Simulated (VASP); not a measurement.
# AlCu3 (Fm-3m) in VASP: notebook

Runs on AlCu3. Level: PBE. Tasks: single point.

Everything below comes from runs of VASP 6.6.1. Logs are shortened: lines on timing, memory, paths and dates and some standing lists are left out, and cuts for length are marked.

**1. The crystal as given**

The structure is cubic, space group Fm-3m (No. 225). Conventional cell: a = 5.776 Å, b = 5.776 Å, c = 5.776 Å, α = 90.00°, β = 90.00°, γ = 90.00°. Around Cu (site symmetry -43m) lie 4 Al at 2.50 Å and 4 Cu at 2.50 Å. Cu (site symmetry m-3m) has 8 Cu at 2.50 Å as nearest neighbours. Al (site symmetry m-3m) has 8 Cu at 2.50 Å as nearest neighbours.

The cell comes from a database or a generator and needn't be the stable form of this composition.

**2. Single point, PBE**

Contents of INCAR:

```
  PREC = Normal
  ENCUT = 450
  EDIFF = 1E-6
  ISMEAR = 0
  SIGMA = 0.1
  LREAL = F
  LASPH = T
  NELM = 100
  ALGO = Normal
  ISIF = 2
  LWAVE = F
  LCHARG = F
  GGA = PE
  NBANDS = 26
  ADDGRID = F
```

Contents of KPOINTS:

```
Automatic mesh
0
Gamma
  4 4 4
```

Contents of POSCAR:

```
AlCu3
1.0
    0.0000000000      2.8880109880      2.8880109880
    2.8880109880      0.0000000000      2.8880109880
    2.8880109880      2.8880109880      0.0000000000
Cu Al
3 1
Direct
    0.7500000000      0.7500000000      0.7500000000
    0.2500000000      0.2500000000      0.2500000000
    0.5000000000      0.5000000000      0.5000000000
    0.0000000000      0.0000000000      0.0000000000
```

Potentials or basis: VASP PAW PBE potentials, release 64 (Cu, Al).

The run is started by

```sh
> cat potpaw_PBE.64/Cu/POTCAR potpaw_PBE.64/Al/POTCAR > POTCAR
> mpirun -np 1 vasp_std > vasp.out
```

OUTCAR:

```text
PREC = Normal
   ENCUT = 450
   EDIFF = 1E-6
   ISMEAR = 0
   LREAL = F
   LASPH = T
   NELM = 100
   ISIF = 2
   GGA = PE

 Found      8 irreducible k-points:

 Following reciprocal coordinates:
            Coordinates               Weight
  0.000000  0.000000  0.000000      1.000000
  0.250000  0.000000  0.000000      8.000000
  0.500000  0.000000  0.000000      4.000000
  0.250000  0.250000  0.000000      6.000000
  0.500000  0.250000  0.000000     24.000000
 -0.250000  0.250000  0.000000     12.000000
   k-points           NKPTS =      8   k-points in BZ     NKDIM =      8   number of bands    NBANDS=     26
   number of dos      NEDOS =    301   number of ions     NIONS =      4
   total plane-waves  NPLWV =  13824
   dimension x,y,z NGX =    24 NGY =   24 NGZ =   24
   dimension x,y,z NGXF=    48 NGYF=   48 NGZF=   48
   ions per type =               3   1
   NGX,Y,Z   is equivalent  to a cutoff of   9.77,  9.77,  9.77 a.u.
   NGXF,Y,Z  is equivalent  to a cutoff of  19.54, 19.54, 19.54 a.u.
 SYSTEM =  unknown system
   PREC   = normal    normal or accurate (medium, high low for compatibility)
   ISTART =      0    job   : 0-new  1-cont  2-samecut
   ICHARG =      2    charge: 1-file 2-atom 10-const
   ISPIN  =      1    spin polarized calculation?
   LNONCOLLINEAR =      F non collinear calculations
   LSORBIT =      F    spin-orbit coupling
   LASPH  =      T    aspherical Exc in radial PAW
   ENCUT  =  450.0 eV  33.07 Ry    5.75 a.u.   7.06  7.06  7.06*2*pi/ulx,y,z
   NELM   =    100;   NELMIN=  2; NELMDL= -5     # of ELM steps
   EDIFF  = 0.1E-05   stopping-criterion for ELM
   LREAL  =      F    real-space projection
   EDIFFG = 0.1E-04   stopping-criterion for IOM
   NSW    =      0    number of steps for IOM
   IBRION =     -1    ionic relax: 0-MD 1-quasi-New 2-CG
   NFREE  =      0    steps in history (QN), initial steepest desc. (CG)
   ISIF   =      2    stress and relaxation
   ISYM   =      2    0-nonsym 1-usesym 2-fastsym
   POTIM  = 0.5000    time-step for ionic-motion
   TEBEG  =    0.0;   TEEND  =   0.0 temperature during run
   PSTRESS=    0.0 pullay stress
   NELECT =      36.0000    total number of electrons
   NUPDOWN=      -1.0000    fix difference up-down
   EMIN   =  10.00;   EMAX   =-10.00  energy-range for DOS
   EFERMI =   0.00;   METHOD = LEGACY
   ISMEAR =     0;   SIGMA  =   0.10  broadening in eV -4-tet -1-fermi 0-gaus
   EFERMI_NEDOS =   21; number of points for ismear=-14 and -15
   IALGO  =     38    algorithm
   IMIX   =      4    mixing-type and parameters
     AMIX     =   0.40;   BMIX     =  1.00
     AMIX_MAG =   1.60;   BMIX_MAG =  1.00
  volume/ion in A,a.u.               =      12.04        81.28
  Fermi-wavevector in a.u.,A,eV,Ry     =   1.485594  2.807366 30.027919  2.206990
  Thomas-Fermi vector in A             =   2.598986
   LORBIT       =      0    0 simple, 1 ext, 2 COOP (PROOUT), +10 PAW based schemes
   GGA     = PE    functional components
   LHFCALC =     F    Hartree Fock is set to
   AEXX    =    0.0000 exact exchange contribution
   IVDW    =     0    specifies the selected vdW correction
   LEPSILON=     F    determine dielectric tensor
   LRPA    =     F    only Hartree local field effects (RPA)
 non-spin polarized calculation
 Gauss-broadening in eV      SIGMA  =   0.10
  energy-cutoff  :      450.00
  volume of cell :       48.18
 maximum number of plane-waves:      1056
   NGX = 15   NGY = 15   NGZ = 15

 number of electron      35.9999915 magnetization

 Free energy of the ion-electron system (eV)
  ---------------------------------------------------
  ext. energy  EPLUGINS =         0.00000000
  ---------------------------------------------------
  free energy    TOTEN  =       -15.53526329 eV

  energy without entropy =      -15.51706083  energy(sigma->0) =      -15.52616206

 E-fermi :   8.4952     XC(G=0): -12.3243

 val. band max:        8.4564418118   @ k =   0.5000   0.2500   0.0000
 cond. band min:       9.0158590492   @ k =   0.2500   0.2500   0.0000
 fundamental gap:      0.5594172374
 Fermi energy:         8.4952285251

 k-point     1 :       0.0000    0.0000    0.0000
  band No.  band energies     occupation
      1      -1.9207      2.00000
      2       3.9858      2.00000
      3       3.9858      2.00000
      4       4.0710      2.00000
      5       4.0710      2.00000
      6       4.0710      2.00000
      7       4.9040      2.00000
      8       4.9040      2.00000
      9       4.9040      2.00000
     10       5.9125      2.00000
     11       5.9125      2.00000
     12       5.9125      2.00000
     13       6.0856      2.00000
     14       6.0856      2.00000
     15       6.2034      2.00000
     16       6.2034      2.00000
     17      12.4588      0.00000
     18      12.4588      0.00000
     19      12.4588      0.00000
     20      12.8208      0.00000
     21      12.8208      0.00000
     22      12.8208      0.00000
     23      13.8323      0.00000
     24      15.2882      0.00000
     25      15.5525      0.00000
     26      15.5525      0.00000

 k-point     2 :       0.2500    0.0000    0.0000
  band No.  band energies     occupation
      1      -1.0664      2.00000
      2       3.6648      2.00000
      3       3.9754      2.00000
      4       3.9754      2.00000
      5       4.4106      2.00000
      6       4.4106      2.00000
      7       4.7289      2.00000
      8       4.8525      2.00000
      9       4.8525      2.00000
     10       5.4963      2.00000
     11       5.5855      2.00000
     12       5.5855      2.00000
     13       6.1352      2.00000
     14       6.1352      2.00000
     15       6.2223      2.00000
     16       6.2223      2.00000
     17       8.1823      1.99999
     18      11.3335      0.00000
     19      11.3335      0.00000
     20      12.6505      0.00000
     21      13.0507      0.00000
     22      13.0507      0.00000
     23      14.6128      0.00000
     24      15.8725      0.00000
     25      15.8725      0.00000
     26      16.8071      0.00000

 k-point     3 :       0.5000    0.0000    0.0000
  band No.  band energies     occupation
      1       1.0629      2.00000
      2       1.5335      2.00000
      3       4.1164      2.00000
      4       4.1164      2.00000
      5       4.5706      2.00000
      6       4.6157      2.00000
      7       4.6157      2.00000
      8       4.8774      2.00000
      9       4.8774      2.00000
     10       5.2558      2.00000
     11       5.2558      2.00000
     12       5.3319      2.00000
     13       6.0924      2.00000
     14       6.0924      2.00000
     15       6.2500      2.00000
     16       6.2500      2.00000
     17       6.5336      2.00000
     18      11.3873      0.00000
     19      11.3873      0.00000
     20      11.6004      0.00000
     21      11.6004      0.00000
     22      12.3207      0.00000
     23      14.2766      0.00000
     24      19.1113      0.00000
     25      19.1113      0.00000
     26      21.1004      0.00000

 k-point     4 :       0.2500    0.2500    0.0000
  band No.  band energies     occupation
      1      -0.7880      2.00000
      2       3.3413      2.00000
      3       4.2510      2.00000
      4       4.2919      2.00000
      5       4.3491      2.00000
      6       4.3715      2.00000
      7       4.3715      2.00000
      8       5.1298      2.00000
      9       5.1298      2.00000
     10       5.5664      2.00000
     11       5.5664      2.00000
     12       5.6070      2.00000
     13       5.9799      2.00000
     14       6.0750      2.00000
     15       6.1718      2.00000
     16       6.2300      2.00000
     17       9.0159      0.00000
     18       9.0159      0.00000
     19       9.6889      0.00000
     20      11.1454      0.00000
     21      11.5286      0.00000
     22      15.9241      0.00000
     23      15.9241      0.00000
     24      17.9845      0.00000
     25      18.8598      0.00000
     26      18.8600      0.00000

 k-point     5 :       0.5000    0.2500    0.0000
  band No.  band energies     occupation
      1       0.9986      2.00000
      2       2.6036      2.00000
      3       3.6175      2.00000
      4       4.1219      2.00000
      5       4.4591      2.00000
      6       4.5719      2.00000
      7       4.7970      2.00000
      8       4.9799      2.00000
      9       5.1260      2.00000
     10       5.2345      2.00000
     11       5.2860      2.00000
     12       5.6055      2.00000
     13       5.9669      2.00000
     14       6.1405      2.00000
     15       6.2089      2.00000
     16       6.2259      2.00000
     17       6.5952      2.00000
     18       7.8587      2.00000
     19       8.4564      1.41667
     20      11.1286      0.00000
     21      14.1540      0.00000
     22      15.4873      0.00000
     23      15.9164      0.00000
     24      18.3550      0.00000
     25      19.3197      0.00000
     26      20.6845      0.00000

 k-point     6 :      -0.2500    0.2500    0.0000
  band No.  band energies     occupation
      1       0.2685      2.00000
      2       3.1713      2.00000
      3       3.7451      2.00000
      4       4.1033      2.00000
      5       4.2141      2.00000
      6       4.6311      2.00000
      7       4.7143      2.00000
      8       4.8075      2.00000
      9       5.0446      2.00000
     10       5.3124      2.00000
     11       5.3480      2.00000
     12       5.4383      2.00000
     13       6.0668      2.00000
     14       6.1061      2.00000
     15       6.1307      2.00000
     16       6.3304      2.00000
     17       7.4235      2.00000
     18       7.5082      2.00000
     19      10.1012      0.00000
     20      11.6952      0.00000
     21      14.8747      0.00000
     22      14.9616      0.00000
     23      15.3522      0.00000
     24      15.7080      0.00000
     25      18.4674      0.00000
     26      19.2764      0.00000

 [... further k-points ...]
[... 5 lines left out ...]
  --------------------------------------------------------------------------------------
  -------------------------------------------------------------------------------------
  Total        1.8708431      1.8708431      1.8708431     -0.0000000     -0.0000000     -0.0000000
  in kB       62.2187707     62.2187707     62.2187707     -0.0000000     -0.0000000     -0.0000000
  external PRESSURE =      62.2187707 kB  Pullay stress =       0.0000000 kB

 VOLUME and BASIS-vectors are now :
 -----------------------------------------------------------------------------
  energy-cutoff  :      450.00
  volume of cell :       48.18
      direct lattice vectors                 reciprocal lattice vectors
     0.000000000  2.888010988  2.888010988    -0.173129535  0.173129535  0.173129535
     2.888010988  0.000000000  2.888010988     0.173129535 -0.173129535  0.173129535
     2.888010988  2.888010988  0.000000000     0.173129535  0.173129535 -0.173129535

 POSITION                                       TOTAL-FORCE (eV/Angst)
 -----------------------------------------------------------------------------------
      4.33202      4.33202      4.33202         0.000000      0.000000      0.000000
      1.44401      1.44401      1.44401        -0.000000     -0.000000     -0.000000
      2.88801      2.88801      2.88801        -0.000000     -0.000000     -0.000000
      0.00000      0.00000      0.00000        -0.000000     -0.000000     -0.000000
 -----------------------------------------------------------------------------------
    total drift:                               -0.000000      0.000000      0.000000

  FREE ENERGIE OF THE ION-ELECTRON SYSTEM (eV)
  ---------------------------------------------------
  free  energy   TOTEN  =       -15.5352632885 eV

  energy  without entropy=      -15.5170608287  energy(sigma->0) =      -15.52616206
```

Wall time 8.5 s (1 thread of Intel Xeon Platinum 8259CL at 2.50GHz (Skylake/Cascade Lake), shared host); peak memory 0.14 GiB.

These settings aren't checked as converged: the numbers below hold their error.

Results:

```yaml
Free_energy: -15.5353 eV
Pressure: 6.2 GPa
Band_gap_on_the_k_mesh: none (metal or under the smearing width)
```

Caveat: the k mesh is coarse (spacing up to 0.47 Å⁻¹), so the values aren't converged.

**3. Single point, PBE**

INCAR is that of step 2.

KPOINTS is that of step 2.

Contents of POSCAR:

```
AlCu3
1.0
    0.0000000000      2.8880109880      2.8880109880
    2.8880109880      0.0000000000      2.8880109880
    2.8880109880      2.8880109880      0.0000000000
Cu Al
3 1
Direct
    0.7356810000      0.7300070000      0.7614400000
    0.2731870000      0.2520390000      0.2306780000
    0.5098200000      0.5036970000      0.4975940000
   -0.0032560000      0.0106290000     -0.0174080000
```

Potentials or basis: VASP PAW PBE potentials, release 64 (Cu, Al).

The run is started by

```sh
> cat potpaw_PBE.64/Cu/POTCAR potpaw_PBE.64/Al/POTCAR > POTCAR
> mpirun -np 1 vasp_std > vasp.out
```

OUTCAR:

```text
PREC = Normal
   ENCUT = 450
   EDIFF = 1E-6
   ISMEAR = 0
   LREAL = F
   LASPH = T
   NELM = 100
   ISIF = 2
   GGA = PE

 Found     36 irreducible k-points:

 Following reciprocal coordinates:
            Coordinates               Weight
  0.000000  0.000000  0.000000      1.000000
  0.250000  0.000000  0.000000      2.000000
  0.000000  0.250000  0.000000      2.000000
  0.000000  0.000000  0.250000      2.000000
[... 253 lines left out ...]

  FORCE on cell =-STRESS in cart. coord.  units (eV):
  Direction    XX          YY          ZZ          XY          YZ          ZX
  --------------------------------------------------------------------------------------
  -------------------------------------------------------------------------------------
  Total        2.2273705      2.2136390      2.0755646      0.0602856     -0.0231782      0.0526526
  in kB       74.0758284     73.6191602     69.0272088      2.0049227     -0.7708381      1.7510723
  external PRESSURE =      72.2407324 kB  Pullay stress =       0.0000000 kB

 VOLUME and BASIS-vectors are now :
 -----------------------------------------------------------------------------
  energy-cutoff  :      450.00
  volume of cell :       48.18
      direct lattice vectors                 reciprocal lattice vectors
     0.000000000  2.888010988  2.888010988    -0.173129535  0.173129535  0.173129535
     2.888010988  0.000000000  2.888010988     0.173129535 -0.173129535  0.173129535
     2.888010988  2.888010988  0.000000000     0.173129535  0.173129535 -0.173129535

 POSITION                                       TOTAL-FORCE (eV/Angst)
 -----------------------------------------------------------------------------------
      4.30732      4.32370      4.23292         0.244280     -0.053429      0.844408
      1.39409      1.45517      1.51686         0.309854     -0.201339     -0.310636
      2.89174      2.90942      2.92705        -0.329655     -0.255676     -0.328285
      2.86843      5.71634      2.90930        -0.224479      0.510443     -0.205487
 -----------------------------------------------------------------------------------
    total drift:                                0.000310      0.000151      0.000796

  FREE ENERGIE OF THE ION-ELECTRON SYSTEM (eV)
  ---------------------------------------------------
  free  energy   TOTEN  =       -15.4490380987 eV

  energy  without entropy=      -15.4329670278  energy(sigma->0) =      -15.44100256
```

OSZICAR:

```text
N       E                     dE             d eps       ncg     rms          rms(c)
DAV:   1     0.242398373074E+03    0.24240E+03   -0.14109E+04  1928   0.194E+03
DAV:   2    -0.208106932452E+01   -0.24448E+03   -0.23349E+03  1878   0.338E+02
DAV:   3    -0.190768925323E+02   -0.16996E+02   -0.16236E+02  2146   0.127E+02
DAV:   4    -0.194558891820E+02   -0.37900E+00   -0.37807E+00  2782   0.217E+01
DAV:   5    -0.194616862283E+02   -0.57970E-02   -0.57965E-02  2884   0.217E+00    0.164E+01
DAV:   6    -0.181148030775E+02    0.13469E+01   -0.39550E+01  2238   0.150E+02    0.104E+01
DAV:   7    -0.154741686754E+02    0.26406E+01   -0.92655E+00  2268   0.737E+01    0.103E+00
DAV:   8    -0.154819545091E+02   -0.77858E-02   -0.59408E-01  2438   0.192E+01    0.128E+00
DAV:   9    -0.154679118772E+02    0.14043E-01   -0.83188E-02  2402   0.126E+01    0.104E+00
DAV:  10    -0.154490866106E+02    0.18825E-01   -0.39171E-02  2432   0.495E+00    0.129E-01
DAV:  11    -0.154490358895E+02    0.50721E-04   -0.38420E-03  2988   0.122E+00    0.493E-02
DAV:  12    -0.154490548163E+02   -0.18927E-04   -0.42537E-04  2768   0.707E-01    0.385E-02
DAV:  13    -0.154490408075E+02    0.14009E-04   -0.71110E-05  2732   0.224E-01    0.167E-02
DAV:  14    -0.154490385930E+02    0.22144E-05   -0.11657E-05  2546   0.850E-02    0.521E-03
DAV:  15    -0.154490380987E+02    0.49433E-06   -0.30020E-06  1464   0.383E-02
   1 F= -.15449038E+02 E0= -.15441003E+02  d E =-.160711E-01
```

stdout:

```text
POSCAR found type information on POSCAR CuAl
 POSCAR found :  2 types and       4 ions
 scaLAPACK will be used
 LDA part: xc-table for (Slater+PW92), standard interpolation
 POSCAR, INCAR and KPOINTS ok, starting setup
 FFT: planning ... GRIDC
 FFT: planning ... GRID_SOFT
 FFT: planning ... GRID
 WAVECAR not read
 entering main loop
```

Run time: 22 s. Hardware: 1 thread of Intel Xeon Platinum 8259CL at 2.50GHz (Skylake/Cascade Lake), shared host; peak memory 0.15 GiB.

The run converged, but some of its settings lie outside the range that counts as converged, so its numbers aren't taken as properties of the crystal.

What came out:

| Property | Result |
| --- | --- |
| Free energy | -15.4490 eV |
| Pressure | 7.2 GPa |
| Largest force | 0.881 eV/Å |
| Band gap on the k mesh | none (metal or under the smearing width) |

Caveat: the k mesh is coarse (spacing up to 0.47 Å⁻¹), so the values aren't converged.

**4. Single point, PBE**

INCAR, as its differences from that of step 3:

```diff
@@ -1,2 +1,2 @@
-  PREC = Normal
+  PREC = Accurate
   ENCUT = 450
@@ -5,3 +5,3 @@
   SIGMA = 0.1
-  LREAL = F
+  LREAL = Auto
   LASPH = T
```

KPOINTS is that of step 3.

Contents of POSCAR:

```
AlCu3
1.0
    0.0000000000      2.8880109880      2.8880109880
    2.8880109880      0.0000000000      2.8880109880
    2.8880109880      2.8880109880      0.0000000000
Cu Al
3 1
Direct
    0.7500000000      0.7500000000      0.7500000000
    0.2500000000      0.2500000000      0.2500000000
    0.5000000000      0.5000000000      0.5000000000
    0.0000000000      0.0000000000      0.0000000000
```

The run is started by

```sh
> cat potpaw_PBE.64/Cu/POTCAR potpaw_PBE.64/Al/POTCAR > POTCAR
> mpirun -np 1 vasp_std > vasp.out
```

Run time: 20 s. Hardware: 1 thread of Intel Xeon Platinum 8259CL at 2.50GHz (Skylake/Cascade Lake), shared host; peak memory 0.15 GiB.

The run converged, but some of its settings lie outside the range that counts as converged, so its numbers aren't taken as properties of the crystal.

Results:

```
Free energy            : -15.5373 eV
Pressure               : 6.2 GPa
Band gap on the k mesh : none (metal or under the smearing width)
```

Caveat: the k mesh is coarse (spacing up to 0.47 Å⁻¹), so the values aren't converged.

**5. The reference run**

An earlier run on the cell as given: functional PBEsol; potentials or basis VASP PAW PBE potentials, release 64 (Cu, Al); cutoff 520 eV; k mesh 8 × 8 × 8; occupations fermi-dirac, width 0.05 eV; no spin polarisation.

* Pressure: 0.0 GPa
* Band gap on the k mesh: none (metal or under the smearing width)
